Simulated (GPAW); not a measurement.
Write an ASE script for GPAW 26.7.0 that does the following.

```
Task                : single point
Functional          : PBE
Potentials or basis : GPAW PAW data sets (gpaw-data 1.2.1)
Cutoff              : 800 eV
Basis               : pw
k mesh              : 10 × 10 × 10
Occupations         : fermi-dirac, width 0.05 eV
Spin                : no spin polarisation
Maxiter             : 150
```

The structure of RuN lies in RuN.xyz:

```xyz
2
Lattice="0.0000000000 2.2821370000 2.2821370000 2.2821370000 0.0000000000 2.2821370000 2.2821370000 2.2821370000 0.0000000000" Properties=species:S:1:pos:R:3 pbc="T T T"
Ru     0.0386822222     -0.0074488952     -0.0264454036
N      1.1623288883      1.1194657912      1.1565870316
```

The cell comes from a database or a generator and needn't be the stable form of this composition.

The cell isn't the ideal one: atoms moved at random, drawn with an rms of 0.05 Å.

One way to write it, as run:

run.py

```python
from ase.dft.bandgap import bandgap
from ase.io import read, write
from ase.units import GPa
from gpaw import GPAW, PW

atoms = read('RuN.xyz')

calc = GPAW(mode=PW(800),
            xc='PBE',
            kpts={'size': (10, 10, 10), 'gamma': True},
            occupations={'name': 'fermi-dirac', 'width': 0.05},
            nbands=21,
            convergence={'density': 1e-05, 'energy': 1e-05},
            maxiter=150,
            txt='gpaw.txt')
atoms.calc = calc
energy = atoms.get_potential_energy()
forces = atoms.get_forces()
stress = atoms.get_stress()
calc.write('gs.gpw')
write('result.traj', atoms)
print(f'Energy: {energy:.6f} eV')
print('Forces (eV/A):')
print(forces.round(4))
print('Stress (GPa):', (stress / GPa).round(3))
print('Fermi level:', round(calc.get_fermi_level(), 4), 'eV')
print(f'Gap: {bandgap(calc)[0]:.4f} eV, direct: {bandgap(calc, direct=True)[0]:.4f} eV')
```

Potentials or basis: GPAW PAW data sets (gpaw-data 1.2.1), pw.

The run is started by

```bash
$ OMP_NUM_THREADS=1 python run.py
```

It gave:

```json
{
 "Pressure": "-3.6 GPa",
 "Largest force": "0.529 eV/Å",
 "Band gap on the k mesh": "none (metal or under the smearing width)"
}
```

It took 5 min on 1 thread of Arm Neoverse V1, with other jobs on the host, peak memory 0.5 GiB.
